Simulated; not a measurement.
**I: the effect of functional**

The system is I.

```
I
1.0
     3.56083   -2.34613    0.00000
     3.56083    2.34613    0.00000
     0.00000    0.00000    9.59352
I
4
Direct
  0.64930 0.35070 0.38440
  0.14930 0.85070 0.11560
  0.35070 0.64930 0.61560
  0.85070 0.14930 0.88440
```

The cell isn't the ideal one: volume scaled by 0.94.

Alike in all runs:

```yaml
Program: an electronic-structure code
Task: single point
Potentials_or_basis: all-electron LAPW, scalar-relativistic
Basis_error_allowed: 0.002 eV/atom
k_mesh: 7 × 7 × 3
Occupations: fermi-dirac, width 0.05 eV
Spin: no spin polarisation
```

```tsv
functional	cutoff	gap on the mesh (eV)	pressure (GPa)	largest force (eV/Å)
LDA	268 eV (chosen from the basis error)	?	?	?
PBEsol	268 eV (chosen from the basis error)	1.41	1.9	1.36
r2SCAN	267 eV (chosen from the basis error)	1.74	3.3	1.24
```

**Question.** What does the run with functional LDA give?

**Answer.** gap on the mesh 1.36 eV; pressure 0.8 GPa; largest force 1.31 eV/Å.

Caveats: spin-orbit coupling is left out, which moves the levels of the heavy elements; an odd mesh through Γ misses points on the zone boundary, where band edges often lie; forces of over 1 eV/Å show positions far from the minimum, so gaps and moduli don't describe the material at rest.

Wall times with 4 atoms in the input: LDA single point, 26 s on 2 threads of Arm Neoverse V2; r2SCAN single point, 30 s on 2 threads of Arm Neoverse V2; PBEsol single point, 35 s on 2 threads of Arm Neoverse V1. This isn't a like-for-like benchmark. The hosts were shared with other jobs. The program was a development build.
